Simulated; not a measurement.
# CdTe (zincblende): the equilibrium volume

Aim: the volume at which the pressure of CdTe (zincblende) vanishes.

Method: DFT PBEsol, scalar-relativistic, plane waves, PAW.

**What is known from experiment.**

**Q: What is the structure, and how large is the cell?**

A: The phase is cubic zinc blende, space group $F\bar{4}3m$, and the compiled cell edge at room temperature is $a = 6.4805 \pm 0.0004$ Å [1]. A static, zero-kelvin cell should be smaller by several thousandths of an ångström, because thermal expansion and zero-point motion both enlarge the measured one; that is well beyond the quoted uncertainty. In a nanocrystalline quantum-dot film on ZMO/CdS, annealed at low temperature, electron microscopy gives a (111) spacing of about $0.369$ nm [13]. This is a little over 1% below the spacing implied by the bulk cell, and is a doubtful guide to the ideal crystal.

**Q: What are the band gap and the nearby optical energies?**

A: The compiled gap is $1.606$ eV at 2 K [3], and the free-exciton binding energy is $10$ meV [6]. An exciton line therefore lies below the gap by that amount. Spin-orbit splitting raises the valence-band top, so a calculation without it should give a gap larger by about $0.3$ eV, other things being equal. Zero-point motion lowers the measured gap further. The $E_1$ transition is put at $3.44$ eV at 77 K and $3.28$ eV at room temperature [5], a fall of $0.16$ eV on warming.

**Q: What are the zone-centre phonons and the dielectric constants?**

A: Compiled room-temperature Raman values are $140$ cm$^{-1}$ for the TO mode and $169$ cm$^{-1}$ for the LO mode [2]. A second compilation has $140$ and $170$ cm$^{-1}$ [5], and infrared reflectivity also gives $140$ cm$^{-1}$ for TO [10]. The static relative permittivity is $10.2$ [4] and the high-frequency constant $7.2$ [7], both at room temperature. With the TO and LO frequencies above, they satisfy the Lyddane–Sachs–Teller relation to within a few per cent. Like the other figures from reference works, these suit a general comparison better than a fine test.

**Q: How stiff is the crystal, and how do its bands respond to shear?**

A: The compiled elastic constants are $C_{11} = 53.3$, $C_{12} = 36.5$ and $C_{44} = 20.4$ GPa [9]. The first two imply a bulk modulus of about $42$ GPa, as also tabulated [8]. For the valence-band shear deformation potential $b$, one paper quotes two earlier experimental results, $-1.05 \pm 0.01$ eV and $1.24$ eV, the second printed without a minus sign [12]. Their magnitudes differ by roughly $0.2$ eV. The same paper describes its own result as close to the first [12].

**Q: What happens under pressure?**

A: In a Bridgman-grown n-type single crystal compressed at room temperature, resistivity, carrier density and mobility change abruptly at about $4$ GPa [11]. The authors assign this to the transition to the rock-salt phase and find it in agreement with X-ray diffraction [11]. An onset seen on compression can lie above the equilibrium pressure that calculated enthalpies give.

Sources

[1] a printed reference work, on crystal structures and unit cells of minerals
[2] a printed reference work, on zone-centre phonons in semiconductors and insulators
[3] a printed reference work, on properties of compound semiconductors and elemental semiconductors
[4] a printed reference work, on semiconductor lattice properties for microwave transistors
[5] a printed reference work, on Raman scattering in narrow gap semiconductors
[6] a printed reference work, on luminescence-related properties of II-VI compound semiconductors
[7] a printed reference work, on mercury cadmium telluride alloy properties for infrared detectors
[8] a printed reference work, on semiconductor families for infrared photodetectors
[9] a printed reference work, on elastic constants of cubic semiconductor crystals
[10] a printed reference work, on infrared lattice optical properties of polar semiconductors
[11] "Hall-effect and resistivity measurements in CdTe and ZnTe at high pressure: Electronic structure of impurities in the zincblende phase and the semi-metallic or metallic character of the high-pressure phases" (2010, arXiv:1009.4304)
[12] "Angle-resolved optically detected magnetic resonance as a tool for strain determination in nanostructures" (2021, arXiv:2106.06451)
[13] "Study on the Aqueous CdTe Quantum Dots Solar Device Deposited by Blade Coating on Magnesium Zinc Oxide Window Layer" (2022, doi:10.3390/nano12091523)

The runs below aren't set against these values.

## 1. Starting point

The structure is cubic, space group F-43m (No. 216). The conventional cell has a = 6.431 Å, b = 6.431 Å, c = 6.431 Å, α = 90.00°, β = 90.00°, γ = 90.00°. Cd (site symmetry -43m) is surrounded by 4 Te at 2.78 Å. Around Te (site symmetry -43m) lie 4 Cd at 2.78 Å.

Structure file:

```cif
data_structure
_symmetry_space_group_name_H-M 'F-43m'
_symmetry_Int_Tables_number 216
_cell_length_a 6.4313
_cell_length_b 6.4313
_cell_length_c 6.4313
_cell_angle_alpha 90.000
_cell_angle_beta 90.000
_cell_angle_gamma 90.000
_cell_volume 266.01
loop_
_atom_site_label
_atom_site_type_symbol
_atom_site_symmetry_multiplicity
_atom_site_Wyckoff_symbol
_atom_site_fract_x
_atom_site_fract_y
_atom_site_fract_z
_atom_site_occupancy
Cd1 Cd 4 a 0.00000 0.00000 0.00000 1
Te1 Te 4 d 0.25000 0.25000 0.75000 1
```

## 2. The first run

Input file input.yaml:

```yaml
crystal:
  lattice:
    - [0.0, 3.2156472731, 3.2156472731]
    - [3.2156472731, 0.0, 3.2156472731]
    - [3.2156472731, 3.2156472731, 0.0]
  atoms:
    - { symbol: Cd, position: [0.0, 0.0, 0.0] }
    - { symbol: Te, position: [0.25, 0.25, 0.25] }
basis:
  ecutwfc: 420
  ecutrho_ratio: 4
kpoints:
  mp_grid: { grid: [10, 10, 10] }
hamiltonian:
  xc: pbesol
scf:
  occupations: { method: gaussian, width: 0.05 }
output:
  forces: true
  stress: true
  eigenvalues: true
```

On the command line:

```sh
dft run input.yaml --threads 4 --pin off --max-ram 9216MiB --backend cpu --events-out ev --progress --plain --runs-dir out
```

Output, cut to the lines that bear on the results:

```text
Warning: RAYON_NUM_THREADS=4 ignored (pool sized by the plan → 4); use --threads N
[...]
Pseudopotentials: kind: paw
Pseudopotential: Cd, paw, valence charge 20, recommended cutoff 420 eV (normal), Cd.paw
Pseudopotential: Te, paw, valence charge 16, recommended cutoff 420 eV (normal), Te.paw
Functional definition: PBEsol
[...]
Crystal: 2 atoms, lattice volume = 66.502 Å³
Basis set: ecut = 420 eV, 1291 PW (Γ), exchange–correlation on 64×64×64 points (8 copies of the dense FFT grid, shifted against one another)
Bands: 22, of which v1, the nominal top of the filled ones, is band 18 counted from 1 (17 counted from 0)
Symmetry: 24 space group operations
Space group: F-43m (ITA 216), of the structure as read, at distance tolerance 4.1e-5 Å
k-points: 47 of 1000 (time reversal used)
[...]
SCF iter   1: F=—  HF=-15086.341468 eV  |F-HF|=—  |Δ(HF+E_count)|=         —  Δρ=3.91e-3  dr2=1.32e-2  ethr=1.77e-3  ⟨swp⟩=6.1  Hψ=4906  notcnv=0
[...]
SCF iter   7: F=-15086.337482 eV  HF=-15086.337482 eV  |F-HF|=1.34e-8  |Δ(HF+E_count)|=   8.68e-8  Δρ=5.15e-6  dr2=9.84e-9  ethr=2.78e-10  ⟨swp⟩=4.0  Hψ=3149  notcnv=0
[...]
SCF converged after 7 iterations
Free energy (F): -15086.337482 eV
[...]
E sigma→0 (E₀):  -15086.337482 eV
Fermi energy:    8.017084 eV
[...]
--- Forces (eV/Å), atoms counted from 1 ---
  atom   1  Cd     0.00000000    -0.00000000     0.00000000
  atom   2  Te    -0.00000000     0.00000000     0.00000000
[...]
--- Stress (GPa, compression-positive) ---
        1.185971      -0.000000       0.000000
        0.000000       1.185971       0.000000
       -0.000000       0.000000       1.185971
  P = ⅓ Tr σ = 1.1860 GPa (11.860 kbar)
--- Band table (eV; the first three rows and the last of 47) ---
  k-point 0: bands = ["-94.3915", "-55.4846", "-55.4846", "-55.4846", "-28.3860", "-28.3860", "-28.3860", "-28.3767", "-28.3767", "-3.6995", "-0.6785", "-0.6785", "-0.6785", "-0.3954", "-0.3954", "7.6511", "7.6511", "7.6511", "8.3793", "12.2029", "12.2029", "12.2029"]
[...]
```

Wall time 1.3 s (4 threads of Intel Xeon Platinum 8488C (Sapphire Rapids), shared host); peak memory 0.48 GiB.

In short: volume 33.251 Å³/atom, pressure 1.19 GPa, mesh gap 0.73 eV.

## 3. Next volume: 33.514 Å³/atom

input.yaml: that of step 2 with these lines changed.

```diff
@@ -2,5 +2,5 @@
   lattice:
-    - [0.0, 3.2156472731, 3.2156472731]
-    - [3.2156472731, 0.0, 3.2156472731]
-    - [3.2156472731, 3.2156472731, 0.0]
+    - [0.0, 3.2240998427, 3.2240998427]
+    - [3.2240998427, 0.0, 3.2240998427]
+    - [3.2240998427, 3.2240998427, 0.0]
   atoms:
```

On the command line:

```sh
dft run input.yaml --threads 4 --pin off --max-ram 9216MiB --backend cpu --events-out ev --progress --plain --runs-dir out
```

Output, cut to the lines that bear on the results:

```text
Warning: RAYON_NUM_THREADS=4 ignored (pool sized by the plan → 4); use --threads N
[...]
[... 4 set-up lines as earlier in the session ...]
[...]
Crystal: 2 atoms, lattice volume = 67.028 Å³
Basis set: ecut = 420 eV, 1363 PW (Γ), exchange–correlation on 64×64×64 points (8 copies of the dense FFT grid, shifted against one another)
Bands: 22, of which v1, the nominal top of the filled ones, is band 18 counted from 1 (17 counted from 0)
[... 2 set-up lines as earlier in the session ...]
k-points: 47 of 1000 (time reversal used)
[...]
SCF iter   1: F=—  HF=-15086.344799 eV  |F-HF|=—  |Δ(HF+E_count)|=         —  Δρ=3.91e-3  dr2=1.34e-2  ethr=1.77e-3  ⟨swp⟩=6.1  Hψ=4905  notcnv=0
[...]
SCF iter   7: F=-15086.340776 eV  HF=-15086.340776 eV  |F-HF|=1.30e-8  |Δ(HF+E_count)|=   8.71e-8  Δρ=5.09e-6  dr2=9.74e-9  ethr=2.78e-10  ⟨swp⟩=4.0  Hψ=3149  notcnv=0
[...]
SCF converged after 7 iterations
Free energy (F): -15086.340776 eV
[...]
E sigma→0 (E₀):  -15086.340776 eV
Fermi energy:    7.891461 eV
[...]
--- Forces (eV/Å), atoms counted from 1 ---
  atom   1  Cd     0.00000000    -0.00000000     0.00000000
  atom   2  Te    -0.00000000     0.00000000    -0.00000000
[...]
--- Stress (GPa, compression-positive) ---
        0.822902      -0.000000      -0.000000
       -0.000000       0.822902       0.000000
       -0.000000       0.000000       0.822902
  P = ⅓ Tr σ = 0.8229 GPa (8.229 kbar)
--- Band table (eV; the first three rows and the last of 47) ---
  k-point 0: bands = ["-94.4847", "-55.5776", "-55.5776", "-55.5776", "-28.4817", "-28.4817", "-28.4817", "-28.4727", "-28.4727", "-3.7667", "-0.7634", "-0.7634", "-0.7634", "-0.4864", "-0.4864", "7.5371", "7.5371", "7.5371", "8.2420", "12.0947", "12.0947", "12.0947"]
[...]
```

Run time: 1.3 s. Hardware: 4 threads of Intel Xeon Platinum 8488C (Sapphire Rapids), shared host; peak memory 0.49 GiB.

Read off: volume 33.514 Å³/atom, pressure 0.82 GPa, mesh gap 0.70 eV.

## 4. Stepping to 34.155 Å³/atom

input.yaml: that of step 3 with these lines changed.

```diff
@@ -2,5 +2,5 @@
   lattice:
-    - [0.0, 3.2240998427, 3.2240998427]
-    - [3.2240998427, 0.0, 3.2240998427]
-    - [3.2240998427, 3.2240998427, 0.0]
+    - [0.0, 3.2445360511, 3.2445360511]
+    - [3.2445360511, 0.0, 3.2445360511]
+    - [3.2445360511, 3.2445360511, 0.0]
   atoms:
```

On the command line:

```sh
dft run input.yaml --threads 4 --pin off --max-ram 9216MiB --backend cpu --events-out ev --progress --plain --runs-dir out
```

Output, cut to the lines that bear on the results:

```text
Warning: RAYON_NUM_THREADS=4 ignored (pool sized by the plan → 4); use --threads N
[...]
[... 4 set-up lines as earlier in the session ...]
[...]
Crystal: 2 atoms, lattice volume = 68.311 Å³
Basis set: ecut = 420 eV, 1363 PW (Γ), exchange–correlation on 64×64×64 points (8 copies of the dense FFT grid, shifted against one another)
Bands: 22, of which v1, the nominal top of the filled ones, is band 18 counted from 1 (17 counted from 0)
[... 2 set-up lines as earlier in the session ...]
k-points: 47 of 1000 (time reversal used)
[...]
SCF iter   1: F=—  HF=-15086.348125 eV  |F-HF|=—  |Δ(HF+E_count)|=         —  Δρ=3.91e-3  dr2=1.38e-2  ethr=1.77e-3  ⟨swp⟩=6.1  Hψ=4898  notcnv=0
[...]
SCF iter   7: F=-15086.344030 eV  HF=-15086.344030 eV  |F-HF|=2.45e-8  |Δ(HF+E_count)|=   1.34e-7  Δρ=6.69e-6  dr2=1.69e-8  ethr=2.78e-10  ⟨swp⟩=2.9  Hψ=3965  notcnv=0
[...]
SCF converged after 7 iterations
Free energy (F): -15086.344030 eV
[...]
E sigma→0 (E₀):  -15086.344030 eV
Fermi energy:    7.593772 eV
[...]
--- Forces (eV/Å), atoms counted from 1 ---
  atom   1  Cd     0.00000000    -0.00000000     0.00000000
  atom   2  Te    -0.00000000    -0.00000000     0.00000000
[...]
--- Stress (GPa, compression-positive) ---
        0.002202      -0.000000      -0.000000
        0.000000       0.002202       0.000000
       -0.000000       0.000000       0.002202
  P = ⅓ Tr σ = 0.0022 GPa (0.022 kbar)
--- Band table (eV; the first three rows and the last of 47) ---
  k-point 0: bands = ["-94.7070", "-55.7997", "-55.7997", "-55.7997", "-28.7093", "-28.7093", "-28.7093", "-28.7010", "-28.7010", "-3.9266", "-0.9662", "-0.9662", "-0.9662", "-0.7037", "-0.7037", "7.2670", "7.2670", "7.2670", "7.9163", "11.8376", "11.8376", "11.8376"]
[...]
```

Wall time 1.3 s (4 threads of Intel Xeon Platinum 8488C (Sapphire Rapids), shared host); peak memory 0.48 GiB.

Result: volume 34.155 Å³/atom, pressure 0.00 GPa, gap on the mesh 0.65 eV.

## 5. The way to zero pressure

```csv
step,level,mesh,relaxed,volume (Å³/atom),pressure (GPa)
2,PBEsol,10×10×10,nothing,33.251,1.19
3,PBEsol,10×10×10,nothing,33.514,0.82
4,PBEsol,10×10×10,nothing,34.155,0.00
```

The cell before and after:

| cell as typed | before | after | change |
| --- | --- | --- | --- |
| a (Å) | 4.548 | 4.588 | +0.9 % |
| b (Å) | 4.548 | 4.588 | +0.9 % |
| c (Å) | 4.548 | 4.588 | +0.9 % |
| volume (Å³/atom) | 33.251 | 34.155 | +2.7 % |
| shortest distance (Å) | 2.785 | 2.810 | +0.9 % |
| space group | F-43m | F-43m | same |

## 6. Results

| quantity | value |
| --- | --- |
| volume | 34.155 Å³/atom |
| pressure | 0.00 GPa |
| conventional cell | a = 6.489 Å, b = 6.489 Å, c = 6.489 Å, α = 90.00°, β = 90.00°, γ = 90.00° |
| gap on the mesh | 0.65 eV |

What this shows: Over the 3 runs shown the cell moved from 33.25 to 34.16 Å³/atom, a change of +2.7 %, where the pressure is zero within 0.01 GPa.

The gaps are Kohn-Sham values of a semilocal functional, not quasiparticle or optical gaps. Such gaps usually fall short of the measured ones; spin-orbit coupling, left out here, narrows gaps with Te, so the two errors partly cancel.
